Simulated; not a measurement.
# SrMn2As2 (P-3m1): a series of runs

The runs below take SrMn2As2 through relaxation of cell and atoms, with PBEsol.

All numbers are computed with an electronic-structure code; they aren't measurements. Logs are shortened: lines on timing, memory, paths and dates and some standing lists are left out, and cuts for length are marked.

## (1) The crystal as given

Symmetry: P-3m1, No. 164, trigonal system. Conventional cell: a = 4.076 Å, b = 4.076 Å, c = 7.351 Å, α = 90.00°, β = 90.00°, γ = 120.00°. Sr (site symmetry -3m) has 6 As at 3.14 Å as nearest neighbours. Around As (site symmetry 3m) lie 4 Mn at 2.43 to 2.48 Å. Mn (site symmetry 3m) is surrounded by 4 As at 2.43 to 2.48 Å.

The cell is a database's computed one.

## (2) Relaxation of cell and atoms, PBEsol, collinear spin, ferromagnetic start, target pressure 10 GPa, at which the enthalpy is minimised

File input.yaml:

```yaml
crystal:
  lattice:
    - [4.0763099881, 0.0, 0.0]
    - [-2.0381549941, 3.5301880034, 0.0]
    - [0.0, 0.0, 7.351467]
  atoms:
    - { symbol: Sr, position: [0.0, 0.0, 0.0] }
    - { symbol: As, position: [0.3333333333, 0.6666666667, 0.282043] }
    - { symbol: As, position: [0.6666666667, 0.3333333333, 0.717957] }
    - { symbol: Mn, position: [0.3333333333, 0.6666666667, 0.612317], spin: 4.0 }
    - { symbol: Mn, position: [0.6666666667, 0.3333333333, 0.387683], spin: 4.0 }
hamiltonian:
  xc: pbesol
  pseudopotentials: { kind: paw }
magnetization:
  spin_polarized: true
kpoints:
  mp_grid: { grid: [8, 8, 4] }
scf:
  occupations: { method: fermi_dirac, width: 0.05 }
output:
  forces: true
  stress: true
  eigenvalues: true
relax:
  f_tol: 0.01
  max_steps: 40
  cell: { stress_tol: 0.05, p_target: 10.0 }
```

Potentials or basis: built-in PAW.

Command:

```console
$ dft run input.yaml --threads 2 --pin off --max-ram 5632MiB --backend cpu --events-out ev --progress --plain --runs-dir out
```

Output:

```text
Warning: RAYON_NUM_THREADS=2 ignored (pool sized by the plan → 2); use --threads N
Engine: dft, x86_64-unknown-linux-gnu
Pseudopotentials: kind: paw
Pseudopotential: Sr, paw, valence charge 10, recommended cutoff 420 eV (normal), Sr.paw
Pseudopotential: As, paw, valence charge 15, recommended cutoff 420 eV (normal), As.paw
Pseudopotential: Mn, paw, valence charge 15, recommended cutoff 420 eV (normal), Mn.paw
Functional definition: PBEsol
  exchange = pbesol_x
  correlation = pbesol_c
Crystal: 5 atoms, lattice volume = 105.789 Å³
Basis set: ecut = 420 eV, 2053 PW (Γ), exchange–correlation on 60×60×100 points (8 copies of the dense FFT grid, shifted against one another)
Bands: 47, of which v1, the nominal top of the filled ones, is band 35 counted from 1 (34 counted from 0)
Symmetry: 12 space group operations
Space group: P-3m1 (ITA 164), of the structure as read, at distance tolerance 4.7e-5 Å
Magnetic group: BNS 164.85 (UNI 1315), of the structure as read, at distance tolerance 4.7e-5 Å
k-points: 35 of 256
Non-local potential: Sr, projectors of the file, l = 0: 3, l = 1: 2, l = 2: 2
Non-local potential: As, projectors of the file, l = 0: 2, l = 1: 2, l = 2: 3, l = 3: 1
Non-local potential: Mn, projectors of the file, l = 0: 3, l = 1: 2, l = 2: 3, l = 3: 1
PAW form: soft (Blöchl's): semilocal exchange-correlation on the pseudo side does not see the compensation charge
PAW frozen core: Sr, regenerated for the run's functional, and the local potential with it (the file was generated under x = pbe(κ = 0.804, μ = 0.2195149727645171), c = pbe(β = 0.06672455060314922))
PAW frozen core: As, regenerated for the run's functional, and the local potential with it (the file was generated under x = pbe(κ = 0.804, μ = 0.2195149727645171), c = pbe(β = 0.06672455060314922))
PAW frozen core: Mn, regenerated for the run's functional, and the local potential with it (the file was generated under x = pbe(κ = 0.804, μ = 0.2195149727645171), c = pbe(β = 0.06672455060314922))
PAW one-centre angular grid: Sr, 110 points (default); XC on 64 Gauss nodes
PAW one-centre angular grid: As, 590 points (default); XC on 64 Gauss nodes
PAW one-centre angular grid: Mn, 590 points (default); XC on 64 Gauss nodes
Initial density: superposition of atomic densities (chi_scale 0.1, normalization cell, long waves kept (reshape's long-wave potential 0.12 eV rms))
Starting moments: Σ|m| = 8 μB on 2 of 5 sites
Initial wavefunctions: pseudopotential atomic-orbital guess
Functional: x = pbesol(κ = 0.804, μ = 0.12345679012345678), c = pbesol(β = 0.046)
SCF iter   1: F=—  HF=-20857.579822 eV  |F-HF|=—  |Δ(HF+E_count)|=         —  Δρ=2.20e-2 (↑2.20e-2 ↓2.07e-2)  dr2=5.72e0  dr2_m=4.04e-2  M=7.434 μB ∫|m|=7.936 μB  β_m=0.30  ethr=3.10e-3  ⟨swp⟩=7.6  Hψ=14597  notcnv=0  defer=10
Mixer restart at iter 1: flushing history
preconditioner: auto → Kerker (q_TF=auto, 2.547 Å⁻¹)  [metal: Δε(μ)=0.031 eV  Ē_g=9.715 eV  σ=0.050 eV  W_gap=0.15  n_scr=34 (ndim 8)  ℏωp=20.4 eV  f_vac=0.000  D(μ)=5.83/eV (n_scr^D=54)]
spin=Collinear: Kerker preconditioning applied to the charge; magnetization (m = ρ↑ − ρ↓) channel mixes plain (no charge-response kernel on spin).
SCF iter   2: F=—  HF=-20857.439152 eV  |F-HF|=—  |Δ(HF+E_count)|=   1.41e-1  Δρ=1.73e-2 (↑1.65e-2 ↓1.73e-2)  dr2=3.39e0  dr2_m=3.96e-2  M=7.331 μB ∫|m|=7.825 μB  β_m=0.65  ethr=3.10e-3  ⟨swp⟩=2.1  Hψ=4348  notcnv=0  defer=267
SCF iter   3: F=—  HF=-20857.598680 eV  |F-HF|=—  |Δ(HF+E_count)|=   1.60e-1  Δρ=1.39e-2 (↑1.00e-2 ↓1.39e-2)  dr2=1.73e-1  dr2_m=1.17e-1  M=6.772 μB ∫|m|=7.318 μB  β_m=0.82  ethr=3.10e-3  ⟨swp⟩=3.1  Hψ=5314  notcnv=0  defer=267
SCF iter   4: F=—  HF=-20857.804938 eV  |F-HF|=—  |Δ(HF+E_count)|=         —  Δρ=2.27e-2 (↑2.27e-2 ↓2.21e-2)  dr2=1.05e-1  dr2_m=4.72e-1  M=5.900 μB ∫|m|=6.518 μB  β_m=0.82  ethr=2.47e-4  ⟨swp⟩=2.6  Hψ=6370  notcnv=0  defer=265
Mixer restart at iter 4: flushing history
[... 110 lines left out ...]
SCF iter   9: F=—  HF=-20857.599721 eV  |F-HF|=—  |Δ(HF+E_count)|=  8.73e-11  Δρ=6.21e-8 (↑3.53e-8 ↓6.21e-8)  dr2=1.50e-11  dr2_m=2.86e-13  M=3.889 μB ∫|m|=4.404 μB  β_m=0.99  ethr=1.00e-12  ⟨swp⟩=2.0  Hψ=4161  notcnv=0
SCF iter  10: F=—  HF=-20857.599721 eV  |F-HF|=—  |Δ(HF+E_count)|=  2.91e-11  Δρ=2.65e-8 (↑2.34e-8 ↓2.65e-8)  dr2=3.82e-12  dr2_m=7.37e-15  M=3.889 μB ∫|m|=4.404 μB  β_m=0.99  ethr=1.00e-12  ⟨swp⟩=1.0  Hψ=3290  notcnv=0
SCF iter  11: F=-20857.599721 eV  HF=-20857.599721 eV  |F-HF|=0.00e0  |Δ(HF+E_count)|=    0.00e0  Δρ=8.89e-9 (↑7.42e-9 ↓8.89e-9)  dr2=3.40e-13  dr2_m=8.33e-16  M=3.889 μB ∫|m|=4.404 μB  ethr=1.00e-12  ⟨swp⟩=2.9  Hψ=9657  notcnv=0
SCF 7 converged in 11 iterations: F = -20857.599721 eV  dr2 = 3.40e-13
relax step   7: F+E_penalty+E_count = -20857.59972065 eV  Δ(F+E_penalty+E_count) = +2.126e-3 eV  max|allowed force component| = 2.302e-3 eV/Å  Δτ_max = 0.0000 Å  P = +9.994 GPa  Ω = 87.602 Å³  stress off target by 1.81e-2 GPa  SCF on the basis re-selected at this cell (its energy is not comparable with the rows above)  (11 SCF iters)
basis re-selected at this cell: Δ(F+E_penalty+E_count) = +2.126e-3 eV, ΔP = -0.006 GPa vs the last step (what re-selecting the basis moved, of the pressure what is left beyond the Pulay correction that the steps carried, after the strain that the cell walked since its last selection, with what the two solves' SCF thresholds leave and, on support functions, any second-order correction that the steps lacked; it is no measure of the basis error at this ecutwfc). The dense FFT grid was sized anew with the basis: this SCF ran on 27×27×48 points, the steps before it on 30×30×50, so part of this shift can come from that change (see relax.cell in the input reference). This SCF's stress stands 1.81e-2 GPa from its target on what of the cell is left free (relax.cell.stress_tol is 5.00e-2 GPa) and its largest allowed force component is 2.30e-3 eV/Å (relax.f_tol is 1.00e-2 eV/Å): within both
SCF converged after 11 iterations
Magnetization: 3.8891 μB (36.9446 up, 33.0554 down)
Absolute magnetization: 4.3979 μB (∫|ρ↑−ρ↓|, with the PAW one-centre terms)
Spin contamination: 0.1326 ħ² per cell (⟨S²⟩ above its minimum at these occupations)
Per-site moments (μB) at R_I (Å): [(-0.006731931058501694, 1.2122493888280264), (-0.06806688146277139, 0.9557983960952514), (-0.06806688146277247, 0.9557983960952515), (1.887226176872215, 0.9557983960952514), (1.8872261768722152, 0.9557983960952515)]
Free energy (F): -20857.599721 eV
Harris-Foulkes:  -20857.599721 eV  (|F-HF|=0.00e0)
Internal energy: -20857.569934 eV  (E = F + TS)
E sigma→0 (E₀):  -20857.584827 eV
Entropy (-TS):   -0.029787 eV (-5.957 meV/atom)
Fermi energy:    13.460886 eV
--- Per-component energies (eV) ---
  E_band       = -918.701326
  E_kinetic    = 1081.463760
  E_local      = -9400.366320  (includes V_loc(G=0)·N_el)
  E_nonlocal   = -644.564755
  E_hartree    = 4422.421649
  E_xc         = -562.404899
  E_vxc        = -620.421473  (∫ρ·V_xc dr)
  E_paw        = -8774.082967  (= ΣΔE_a)
  E_vpaw       = -179.655877  (= ΣTr[D̂ρ^β])
  E_aug_tail   = -0.000010  (compensation charges beyond the density's cutoff)
  E_ewald      = -6982.442897
  E_core_change = 2.406505  (= ΣΔE_core)
  E_smearing   = -0.029787  (= −TS)
  E_closure    = 0.000000  (closes the sum)
  Σ components = -20857.599721   (vs F -20857.599721, Δ=0.00e0)
--- Forces (eV/Å), atoms counted from 1 ---
  atom   1  Sr    -0.00000000     0.00000000     0.00000000
  atom   2  As    -0.00000000     0.00000000    -0.00230163
  atom   3  As     0.00000000    -0.00000000     0.00230163
  atom   4  Mn    -0.00000000     0.00000000     0.00133911
  atom   5  Mn     0.00000000    -0.00000000    -0.00133911
  max |Σ_I F_I| component: 4.05e-18 eV/Å
--- Stress (GPa, compression-positive) ---
        9.981915       0.000000      -0.000000
        0.000000       9.981915       0.000000
       -0.000000       0.000000      10.016908
  P = ⅓ Tr σ = 9.9936 GPa (99.936 kbar)
--- Band table (eV; the first three rows and the last of 70) ---
  k-point 0 ↑: bands = ["-66.2384", "-66.2041", "-35.2290", "-35.2290", "-35.1430", "-35.1430", "-35.0472", "-34.9703", "-21.8070", "-21.8039", "-21.8009", "-21.8009", "-21.7999", "-21.7999", "-21.7786", "-21.7786", "-21.7778", "-21.7778", "-21.0995", "-3.6083", "-3.0360", "-3.0360", "0.8456", "2.3907", "8.1416", "9.5767", "9.5767", "9.5809", "9.9866", "9.9866", "11.5862", "11.5862", "12.4203", "12.8262", "12.8262", "14.8656", "14.8656", "14.9032", "15.6921", "16.4481", "16.4481", "17.3187", "17.6856", "17.6856", "18.5647", "18.5647", "18.6186"]
  k-point 1 ↑: bands = ["-66.2384", "-66.2041", "-35.2290", "-35.2290", "-35.1430", "-35.1430", "-35.0472", "-34.9703", "-21.8074", "-21.8034", "-21.8009", "-21.8009", "-21.8000", "-21.8000", "-21.7785", "-21.7785", "-21.7779", "-21.7779", "-21.0995", "-3.6195", "-3.0360", "-3.0360", "1.0390", "2.1407", "8.3051", "9.5294", "9.5294", "9.5905", "10.0389", "10.0389", "11.6308", "11.6308", "12.4141", "12.7866", "12.7866", "13.9679", "14.9090", "14.9090", "16.0991", "16.0991", "16.8198", "17.7262", "17.7369", "17.7369", "18.3333", "19.1435", "19.1435"]
  k-point 2 ↑: bands = ["-66.2384", "-66.2041", "-35.2290", "-35.2290", "-35.1430", "-35.1430", "-35.0472", "-34.9703", "-21.8078", "-21.8030", "-21.8008", "-21.8008", "-21.8000", "-21.8000", "-21.7785", "-21.7785", "-21.7779", "-21.7779", "-21.0995", "-3.6306", "-3.0360", "-3.0360", "1.4178", "1.7083", "8.4744", "9.4904", "9.4904", "9.5996", "10.0829", "10.0829", "11.6777", "11.6777", "12.4076", "12.7463", "12.7463", "13.4722", "14.9683", "14.9683", "15.8124", "15.8124", "17.5205", "17.7489", "17.7489", "17.7943", "18.8137", "20.0457", "20.0457"]
  k-point 34 ↓: bands = ["-64.0960", "-64.0909", "-33.1231", "-33.1223", "-33.0950", "-32.9908", "-32.9825", "-32.9686", "-21.8274", "-21.8204", "-21.8196", "-21.8176", "-21.8151", "-21.8148", "-21.7981", "-21.7977", "-21.7971", "-21.7968", "-21.0335", "-3.6151", "-3.4168", "-3.3128", "2.4070", "2.6653", "8.7759", "9.0280", "9.7405", "9.9797", "10.5522", "10.6854", "12.2799", "12.8120", "13.0633", "13.1096", "14.0645", "14.4191", "14.5572", "15.0012", "15.2092", "16.1530", "17.1011", "17.7777", "19.4474", "19.9501", "21.1959", "21.2632", "21.4088"]
--- Relaxed structure (6 steps of the walk, 6 accepted, 1 SCFs on fresh bases) ---
  F+E_penalty+E_count = -20857.59972065 eV   max|allowed force component| = 2.302e-3 eV/Å   (the final SCF, on the basis selected at the relaxed cell)
  cell:  # Å, volume = 87.6018 Å³
    - [3.7876458822922183, 2.682326811130616e-11, -1.2335530777738964e-17]
    - [-1.8938229411693388, 3.2801975545911737, 6.167765389151823e-18]
    - [-2.2246651433453597e-17, 4.304131153734733e-28, 7.050888919294581]
  atoms:
    - { symbol: Sr, position: [4.799530049061292e-35, 5.819308410847416e-35, 0.0] }
    - { symbol: As, position: [0.3333333333333333, 0.6666666666666666, 0.27844107410645985] }
    - { symbol: As, position: [0.6666666666666666, 0.33333333333333337, 0.7215589258935401] }
    - { symbol: Mn, position: [0.3333333333333333, 0.6666666666666666, 0.6070644643425934] }
    - { symbol: Mn, position: [0.6666666666666666, 0.33333333333333337, 0.3929355356574066] }
```

Run time: 29 s. Hardware: 2 threads of AMD EPYC 9R45 (Zen 5), shared host; peak memory 0.67 GiB.

What came out:

```
Free energy                                            : -20857.5997 eV
Relaxed volume                                         : 17.52 Å³/atom
Relaxed cell                                           : a = 3.788 Å, b = 3.788 Å, c = 7.051 Å, α = 90.00°, β = 90.00°, γ = 120.00°
Space group after relaxing (to 0.05 Å)                 : P-3m1 (No. 164)
Energy change on relaxing (the enthalpy is what falls) : +29.0 meV/atom
Ionic steps                                            : 7
Pressure after relaxing                                : 10.0 GPa
Band gap on the k mesh                                 : none (metal or under the smearing width)
Net moment                                             : 3.89 μB per cell
Absolute moment                                        : 4.40 μB per cell
Site moments                                           : Sr -0.01; As -0.07; Mn +1.89 μB
```

Forces on the atoms (eV/Å):
```
Sr   0.000  0.000  0.000
As   0.000  0.000 -0.002
As   0.000  0.000  0.002
Mn   0.000  0.000  0.001
Mn   0.000  0.000 -0.001
```

Step by step:
```tsv
step	energy change (eV)	largest force (eV/Å)	volume (Å³)
1	0.0000	0.3189	105.79
2	0.0124	0.6984	91.41
3	0.3129	0.4333	85.39
4	0.1282	0.0302	87.84
5	0.1415	0.0148	87.62
6	0.1426	0.0026	87.60
7	0.1448	0.0023	87.60
```

Final structure:
```cif
data_structure
_symmetry_space_group_name_H-M 'P 1'
_symmetry_Int_Tables_number 1
_cell_length_a 3.7876
_cell_length_b 3.7876
_cell_length_c 7.0509
_cell_angle_alpha 90.000
_cell_angle_beta 90.000
_cell_angle_gamma 120.000
_cell_volume 87.60
loop_
_atom_site_label
_atom_site_type_symbol
_atom_site_fract_x
_atom_site_fract_y
_atom_site_fract_z
_atom_site_occupancy
Sr1 Sr 0.00000 0.00000 0.00000 1
As1 As 0.33333 0.66667 0.27844 1
As2 As 0.66667 0.33333 0.72156 1
Mn1 Mn 0.33333 0.66667 0.60706 1
Mn2 Mn 0.66667 0.33333 0.39294 1
```

Caveat: the volume moved by over 15 %; the plane-wave basis is chosen anew once the cell has moved, so the energies of steps on either side of that aren't comparable; only a ferromagnetic start was run, and an antiferromagnetic order may lie lower in energy; the PAW data sets come from PBE, with cores solved anew for the run's functional, which leaves a small shift of forces and pressure.

(Continued in part 2 of 2.)
